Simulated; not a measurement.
YSi$_{2}$Pd$_{2}$: do energies and stresses tell the same story?

Level of theory: DFT PBEsol, scalar-relativistic, plane waves, PAW.

Settings: cutoff 420 eV, Γ-centred mesh 12×12×12 on the computed 5-atom cell, Gaussian smearing of 0.10 eV; no spin polarisation.

Relaxed cell: I4/mmm, a = 4.098 Å, b = 4.098 Å, c = 9.901 Å, α = 90.00°, β = 90.00°, γ = 90.00°, 5 atoms in the primitive cell. Whether it is the stable form of this composition wasn't checked.

Energies at zero smearing and pressures from the stress tensor, at volumes with shape and atoms relaxed:
```csv
V (Å³/atom),E − E(first) (meV/atom),P (GPa)
15.631,0.00,10.08
16.130,-22.59,4.63
16.628,-29.68,0.02
17.127,-23.49,-3.93
17.626,-5.81,-7.30
```

Problem. Check P = −dE/dV between neighbouring volumes, and get the bulk modulus from the pressures alone.

Solution. With 1 eV/Å³ = 160.2 GPa:
```tsv
middle V (Å³/atom)	−ΔE/ΔV (GPa)	mean P (GPa)
15.880	7.255	7.357
16.379	2.276	2.327
16.878	-1.987	-1.953
17.377	-5.678	-5.616
```

The two differ by 0.10 GPa at most. The mean of two end pressures misses the average over a step by about ΔV² P″/12, up to 0.08 GPa here; with that taken off 0.02 GPa remains. Around V = 16.628 Å³/atom, the two neighbours give B = −V ΔP/ΔV = 16.628 × 8.56 / 0.998 = 142.7 GPa, against B0 = 142.1 GPa from the Birch–Murnaghan fit of the energies.

Wall times with 5 atoms in the input, where recorded: PBEsol fixed-volume relaxation (4 runs), 90 to 96 s each; PBEsol cell relaxation, 2 min; PBEsol single point, 2.1 min. They ran on one thread of Arm Neoverse V2. This isn't a like-for-like benchmark. The hosts were shared with other jobs. The program was a development build.
